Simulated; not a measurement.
# Cu3Pd (Pm-3m): notebook

Runs on Cu3Pd. Level: LDA. Tasks: single point, equation of state.

Program: an electronic-structure code. These are calculated values, not measurements. Logs are shortened: lines on timing, memory, paths and dates and some standing lists are left out, and cuts for length are marked.

## 1. The crystal as given

Symmetry: Pm-3m, No. 221, cubic system. The conventional cell has a = 3.690 Å, b = 3.690 Å, c = 3.690 Å, α = 90.00°, β = 90.00°, γ = 90.00°. Around Pd (site symmetry m-3m) lie 12 Cu at 2.61 Å. Cu (site symmetry 4/mmm) is surrounded by 4 Pd at 2.61 Å and 8 Cu at 2.61 Å.

## 2. Single point, LDA, 11.81 Å³/atom (volume scaled by 0.94)

File input.yaml:

```yaml
crystal:
  lattice:
    - [3.6146727412, 0.0, 0.0]
    - [0.0, 3.6146727412, 0.0]
    - [0.0, 0.0, 3.6146727412]
  atoms:
    - { symbol: Pd, position: [0.0, 0.0, 0.0] }
    - { symbol: Cu, position: [0.5, 0.5, 0.0] }
    - { symbol: Cu, position: [0.5, 0.0, 0.5] }
    - { symbol: Cu, position: [0.0, 0.5, 0.5] }
kpoints:
  mp_grid: { grid: [7, 7, 7] }
scf:
  occupations: { method: fermi_dirac, width: 0.05 }
hamiltonian:
  xc: lda
  pseudopotentials: { kind: all_electron, lapw: { basis_error: 0.002 } }
output:
  forces: true
  stress: true
  eigenvalues: true
```

Potentials or basis: all-electron LAPW, scalar-relativistic.

Run with:

```sh
dft run input.yaml --threads 2 --pin off --max-ram 8192MiB --backend cpu --events-out ev --progress --plain --runs-dir out
```

Log:

```text
Warning: RAYON_NUM_THREADS=2 ignored (pool sized by the plan → 2); use --threads N
LAPW: plane waves up to 8.610 Å⁻¹, error target 2.0e-3 eV per atom; small_component_spin mean_spin; Cu in spheres of 1.259 Å, 19 of its electrons in bands, Dirac shells []; Pd in spheres of 1.297 Å, 28 of its electrons in bands, Dirac shells [] (how accurate: hamiltonian.pseudopotentials.lapw.basis_error, Limitations)
Engine: dft, aarch64-unknown-linux-gnu
Pseudopotentials: kind: all_electron
Pseudopotential: Pd, LAPW, valence charge 28, lapw/all_electron/scalar/gaussian/Pd, Koelling and Harmon's equation, gaussian nucleus
Pseudopotential: Cu, LAPW, valence charge 19, lapw/all_electron/scalar/gaussian/Cu, Koelling and Harmon's equation, gaussian nucleus
Functional definition: SPW92
  exchange = slater_x
  correlation = pw_c
Crystal: 4 atoms, lattice volume = 47.229 Å³
Basis set: ecut = 282.47146462613983 eV, 485 PW (Γ), exchange–correlation at level 2
Bands: 51, of which v1, the nominal top of the filled ones, is band 43 counted from 1 (42 counted from 0)
Symmetry: 48 space group operations
Space group: Pm-3m (ITA 221), of the structure as read, at distance tolerance 3.6e-5 Å
k-points: 20 of 343
Non-local potential: Pd, projectors of the file, none
Non-local potential: Cu, projectors of the file, none
Initial density: superposition of atomic densities (chi_scale 0.1, normalization cell, long waves kept (reshape's long-wave potential 0.00 eV rms))
Initial wavefunctions: plane waves of lowest kinetic energy (no species holds an atomic orbital)
Functional: x = slater, c = lda
iter 1 solved again at ethr=3.14e-3 eV; its pass at ethr=1.00e-1 eV (dr2=2.67e0 eV) is discarded
SCF iter   1: F=—  HF=-272077.808319 eV  |F-HF|=—  |Δ(HF+E_count)|=         —  Δρ=6.91e-2  dr2=2.67e0  ethr=3.14e-3  ⟨swp⟩=2.0  Hψ=6942  notcnv=0
preconditioner: auto → Kerker (q_TF=auto, 3.009 Å⁻¹)  [metal: Δε(μ)=0.035 eV  Ē_g=10.352 eV  σ=0.050 eV  W_gap=0.17  n_scr=18 (ndim 8)  ℏωp=35.4 eV  f_vac=0.000  D(μ)=4.17/eV (n_scr^D=56)]
iter 2 solved again at ethr=1.22e-4 eV; its pass at ethr=3.14e-3 eV (dr2=1.04e-1 eV) is discarded
SCF iter   2: F=—  HF=-272077.145553 eV  |F-HF|=—  |Δ(HF+E_count)|=   6.63e-1  Δρ=1.86e-2  dr2=1.04e-1  ethr=1.22e-4  ⟨swp⟩=2.0  Hψ=5194  notcnv=0
SCF iter   3: F=—  HF=-272073.844014 eV  |F-HF|=—  |Δ(HF+E_count)|=    3.30e0  Δρ=1.29e-2  dr2=5.15e-2  ethr=1.22e-4  ⟨swp⟩=3.0  Hψ=3523  notcnv=0
SCF iter   4: F=—  HF=-272073.768823 eV  |F-HF|=—  |Δ(HF+E_count)|=   7.52e-2  Δρ=1.26e-2  dr2=1.10e-1  ethr=6.06e-5  ⟨swp⟩=2.0  Hψ=3056  notcnv=0
SCF iter   5: F=—  HF=-272073.735821 eV  |F-HF|=—  |Δ(HF+E_count)|=   3.30e-2  Δρ=7.57e-3  dr2=3.93e-2  ethr=6.06e-5  ⟨swp⟩=2.0  Hψ=2824  notcnv=0
SCF iter   6: F=—  HF=-272073.729282 eV  |F-HF|=—  |Δ(HF+E_count)|=   6.54e-3  Δρ=2.96e-3  dr2=8.06e-3  ethr=4.62e-5  ⟨swp⟩=2.0  Hψ=2826  notcnv=0
SCF iter   7: F=—  HF=-272073.728088 eV  |F-HF|=—  |Δ(HF+E_count)|=   1.19e-3  Δρ=5.41e-4  dr2=1.03e-4  ethr=9.48e-6  ⟨swp⟩=2.0  Hψ=2924  notcnv=0
SCF iter   8: F=—  HF=-272073.728045 eV  |F-HF|=—  |Δ(HF+E_count)|=   4.30e-5  Δρ=1.56e-4  dr2=2.29e-5  ethr=1.22e-7  ⟨swp⟩=2.0  Hψ=2924  notcnv=0
SCF iter   9: F=—  HF=-272073.728042 eV  |F-HF|=—  |Δ(HF+E_count)|=   2.41e-6  Δρ=7.80e-5  dr2=7.25e-6  ethr=2.70e-8  ⟨swp⟩=2.0  Hψ=2924  notcnv=0
SCF iter  10: F=-272073.728040 eV  HF=-272073.728040 eV  |F-HF|=4.59e-8  |Δ(HF+E_count)|=   2.40e-6  Δρ=1.02e-5  dr2=5.62e-8  ethr=8.52e-9  ⟨swp⟩=2.0  Hψ=2924  notcnv=0
SCF 1 converged in 10 iterations: F = -272073.728040 eV  dr2 = 5.62e-8
SCF converged after 10 iterations
Free energy (F): -272073.728040 eV
Harris-Foulkes:  -272073.728040 eV  (|F-HF|=4.59e-8)
Internal energy: -272073.716728 eV  (E = F + TS)
E sigma→0 (E₀):  -272073.722384 eV
Entropy (-TS):   -0.011312 eV (-2.828 meV/atom)
Fermi energy:    18.962972 eV
--- Per-component energies (eV) ---
  E_band       = -4146.000050
  E_kinetic    = 280280.667396
  E_xc         = -9104.799106
  E_electrostatic = -543249.585018  (all electrons and nuclei)
  E_smearing   = -0.011312  (= −TS)
  E_closure    = 0.000000  (closes the sum)
  E_atoms      = -272054.009575  (free atoms, spherical and without spin; not in F)
  Σ components = -272073.728040   (vs F -272073.728040, Δ=0.00e0)
  Basis errors (estimates in eV, not in F): energy 4.3e-4 per atom: plane waves 4.0e-4 (2.1e-4 summed), levels above the bands 1.2e-117, relativity 2.6e-9, radial functions 3.0e-5, core shells 3.5e-7; eigenvalues (radial functions only) 2.2e-6; not estimated: angular momenta, meshes, grids; target (lapw.basis_error) 2.0e-3; muffin-tin radii Cu 1.259 Å, Pd 1.297 Å
--- Forces (eV/Å), atoms counted from 1 ---
  atom   1  Pd    -0.00000000    -0.00000000    -0.00000000
  atom   2  Cu     0.00000000     0.00000000    -0.00000000
  atom   3  Cu     0.00000000    -0.00000000    -0.00000000
  atom   4  Cu     0.00000000     0.00000000     0.00000000
  max |Σ_I F_I| component: 7.40e-31 eV/Å
--- Stress (GPa, compression-positive) ---
       -0.244128      -0.000000       0.000000
       -0.000000      -0.244128       0.000000
        0.000000       0.000000      -0.244128
  P = ⅓ Tr σ = -0.2441 GPa (-2.441 kbar)
--- Band table (eV; the first three rows and the last of 20) ---
  k-point 0: bands = ["-305.7862", "-305.7862", "-305.7862", "-305.7752", "-305.7752", "-92.5316", "-92.5169", "-92.5169", "-65.1781", "-50.3976", "-50.3976", "-50.3976", "-50.3308", "-50.3308", "-50.3308", "-50.3162", "-50.3162", "-50.3162", "-30.9938", "-30.9938", "-30.9938", "9.8105", "13.3632", "13.3632", "14.1551", "14.1551", "14.1551", "14.2840", "16.0452", "16.0452", "16.0452", "17.0374", "17.0374", "17.5670", "17.7004", "17.7004", "17.7004", "18.1062", "18.1062", "18.5742", "18.5742", "18.5742", "20.9604", "20.9604", "20.9604", "27.6639", "27.7711", "27.7711", "31.3040", "31.3040", "31.3040"]
  k-point 1: bands = ["-305.7862", "-305.7862", "-305.7862", "-305.7752", "-305.7752", "-92.5310", "-92.5176", "-92.5169", "-65.1781", "-50.3957", "-50.3957", "-50.3943", "-50.3313", "-50.3313", "-50.3309", "-50.3197", "-50.3175", "-50.3175", "-30.9959", "-30.9939", "-30.9939", "10.0699", "13.4695", "13.4893", "14.2329", "14.2490", "14.2490", "14.3637", "15.9547", "16.1159", "16.1159", "16.9603", "17.0635", "17.3954", "17.3954", "17.4923", "17.7006", "17.9538", "18.0241", "18.1513", "18.1513", "18.5685", "19.8423", "21.7619", "21.7619", "27.6977", "27.7265", "29.3084", "30.8633", "31.0022", "31.0022"]
  k-point 2: bands = ["-305.7862", "-305.7862", "-305.7862", "-305.7752", "-305.7752", "-92.5292", "-92.5193", "-92.5169", "-65.1780", "-50.3912", "-50.3912", "-50.3853", "-50.3332", "-50.3332", "-50.3311", "-50.3289", "-50.3201", "-50.3201", "-31.0006", "-30.9940", "-30.9940", "10.8192", "13.5862", "13.8113", "14.4476", "14.5280", "14.5280", "14.6050", "15.7108", "16.3234", "16.3234", "16.6143", "16.6143", "16.7560", "17.1172", "17.2712", "17.4244", "17.6153", "17.6153", "17.7010", "17.8549", "18.1644", "18.5565", "23.3610", "23.3610", "27.5055", "27.8054", "29.4114", "29.4114", "30.1423", "31.1095"]
  k-point 19: bands = ["-305.7862", "-305.7862", "-305.7862", "-305.7752", "-305.7752", "-92.5223", "-92.5216", "-92.5216", "-65.1774", "-50.4328", "-50.3672", "-50.3670", "-50.3670", "-50.3428", "-50.3428", "-50.3063", "-50.3063", "-50.3060", "-31.0013", "-31.0010", "-31.0010", "13.2330", "13.3479", "13.3479", "14.3560", "15.7911", "15.7911", "15.9248", "16.0535", "16.0535", "16.0790", "16.0790", "16.1493", "17.0115", "17.1330", "17.1330", "17.5696", "17.8066", "17.8449", "17.8449", "18.0484", "18.0484", "19.1245", "19.3778", "19.3778", "24.3645", "24.3645", "24.6689", "25.6957", "38.0220", "38.0220"]
```

Wall time 9 s (2 threads of Arm Neoverse V2, shared host); peak memory 0.39 GiB.

What came out:

```
Free energy            : -272073.7280 eV
Pressure               : -0.2 GPa
Band gap on the k mesh : none (metal or under the smearing width)
```

## 3. Single point, LDA, 12.06 Å³/atom (volume scaled by 0.96)

Edit input.yaml of step 2 so:

```diff
@@ -2,5 +2,5 @@
   lattice:
-    - [3.6146727412, 0.0, 0.0]
-    - [0.0, 3.6146727412, 0.0]
-    - [0.0, 0.0, 3.6146727412]
+    - [3.6401290217, 0.0, 0.0]
+    - [0.0, 3.6401290217, 0.0]
+    - [0.0, 0.0, 3.6401290217]
   atoms:
```

Potentials or basis: all-electron LAPW, scalar-relativistic.

Run with:

```sh
dft run input.yaml --threads 2 --pin off --max-ram 8192MiB --backend cpu --events-out ev --progress --plain --runs-dir out
```

It took 9.2 s on 2 threads of Arm Neoverse V2, shared host; peak memory 0.39 GiB.

Results (log left out):

```yaml
Free_energy: -272073.7139 eV
Pressure: -4.2 GPa
Band_gap_on_the_k_mesh: none (metal or under the smearing width)
```

## 4. Single point, LDA, 12.31 Å³/atom (volume scaled by 0.98)

Edit input.yaml of step 3 so:

```diff
@@ -2,5 +2,5 @@
   lattice:
-    - [3.6401290217, 0.0, 0.0]
-    - [0.0, 3.6401290217, 0.0]
-    - [0.0, 0.0, 3.6401290217]
+    - [3.6652341531, 0.0, 0.0]
+    - [0.0, 3.6652341531, 0.0]
+    - [0.0, 0.0, 3.6652341531]
   atoms:
```

Run with:

```sh
dft run input.yaml --threads 2 --pin off --max-ram 8192MiB --backend cpu --events-out ev --progress --plain --runs-dir out
```

It took 9.6 s on 2 threads of Arm Neoverse V2, shared host; peak memory 0.39 GiB.

The run converged. Its results:

| Item | Value |
| --- | --- |
| Free energy | -272073.6767 eV |
| Pressure | -7.6 GPa |
| Band gap on the k mesh | none (metal or under the smearing width) |

## 5. Single point, LDA, 12.56 Å³/atom

Edit input.yaml of step 4 so:

```diff
@@ -2,5 +2,5 @@
   lattice:
-    - [3.6652341531, 0.0, 0.0]
-    - [0.0, 3.6652341531, 0.0]
-    - [0.0, 0.0, 3.6652341531]
+    - [3.69, 0.0, 0.0]
+    - [0.0, 3.69, 0.0]
+    - [0.0, 0.0, 3.69]
   atoms:
```

Run with:

```sh
dft run input.yaml --threads 2 --pin off --max-ram 8192MiB --backend cpu --events-out ev --progress --plain --runs-dir out
```

Wall time 9.6 s (2 threads of Arm Neoverse V2, shared host); peak memory 0.4 GiB.

The run converged. Its results:

- Free energy: -272073.6191 eV
- Pressure: -10.6 GPa
- Band gap on the k mesh: none (metal or under the smearing width)

## 6. Single point, LDA, 12.81 Å³/atom (volume scaled by 1.02)

Edit input.yaml of step 5 so:

```diff
@@ -2,5 +2,5 @@
   lattice:
-    - [3.69, 0.0, 0.0]
-    - [0.0, 3.69, 0.0]
-    - [0.0, 0.0, 3.69]
+    - [3.7144377983, 0.0, 0.0]
+    - [0.0, 3.7144377983, 0.0]
+    - [0.0, 0.0, 3.7144377983]
   atoms:
```

Potentials or basis: all-electron LAPW, scalar-relativistic.

Run with:

```sh
dft run input.yaml --threads 2 --pin off --max-ram 8192MiB --backend cpu --events-out ev --progress --plain --runs-dir out
```

Run time: 9.7 s. Hardware: 2 threads of Arm Neoverse V2, shared host; peak memory 0.39 GiB.

Results (log left out):

- Free energy: -272073.5438 eV
- Pressure: -13.3 GPa
- Band gap on the k mesh: none (metal or under the smearing width)

## 7. Single point, LDA, 13.06 Å³/atom (volume scaled by 1.04)

Edit input.yaml of step 6 so:

```diff
@@ -2,5 +2,5 @@
   lattice:
-    - [3.7144377983, 0.0, 0.0]
-    - [0.0, 3.7144377983, 0.0]
-    - [0.0, 0.0, 3.7144377983]
+    - [3.7385582001, 0.0, 0.0]
+    - [0.0, 3.7385582001, 0.0]
+    - [0.0, 0.0, 3.7385582001]
   atoms:
```

Run with:

```sh
dft run input.yaml --threads 2 --pin off --max-ram 8192MiB --backend cpu --events-out ev --progress --plain --runs-dir out
```

Run time: 9.5 s. Hardware: 2 threads of Arm Neoverse V2, shared host; peak memory 0.39 GiB.

It converged, with:

- Free energy: -272073.4529 eV
- Pressure: -15.6 GPa
- Band gap on the k mesh: none (metal or under the smearing width)

## 8. Single point, LDA, 13.31 Å³/atom (volume scaled by 1.06)

Edit input.yaml of step 7 so:

```diff
@@ -2,5 +2,5 @@
   lattice:
-    - [3.7385582001, 0.0, 0.0]
-    - [0.0, 3.7385582001, 0.0]
-    - [0.0, 0.0, 3.7385582001]
+    - [3.7623713147, 0.0, 0.0]
+    - [0.0, 3.7623713147, 0.0]
+    - [0.0, 0.0, 3.7623713147]
   atoms:
```

Run with:

```sh
dft run input.yaml --threads 2 --pin off --max-ram 8192MiB --backend cpu --events-out ev --progress --plain --runs-dir out
```

Wall time 10 s (2 threads of Arm Neoverse V2, shared host); peak memory 0.39 GiB.

It converged, with:

| Property | Result |
| --- | --- |
| Free energy | -272073.3484 eV |
| Pressure | -17.6 GPa |
| Band gap on the k mesh | none (metal or under the smearing width) |

## 9. Equation of state, LDA

Potentials or basis: all-electron LAPW, scalar-relativistic.

No new run: the results of the series are fitted here.

Results:

```yaml
Equilibrium_volume: "11.79 Å³/atom (rough: see the caveat)"
Bulk_modulus: 199 GPa (rough)
```

Energy against volume, from the lowest point:
| volume (Å³/atom) | energy (meV/atom) |
| --- | --- |
| 11.807 | 0.00 |
| 12.058 | 3.54 |
| 12.310 | 12.84 |
| 12.561 | 27.23 |
| 12.812 | 46.06 |
| 13.063 | 68.78 |
| 13.315 | 94.90 |

Caveat: the minimum lies near or beyond the end of the volumes run.
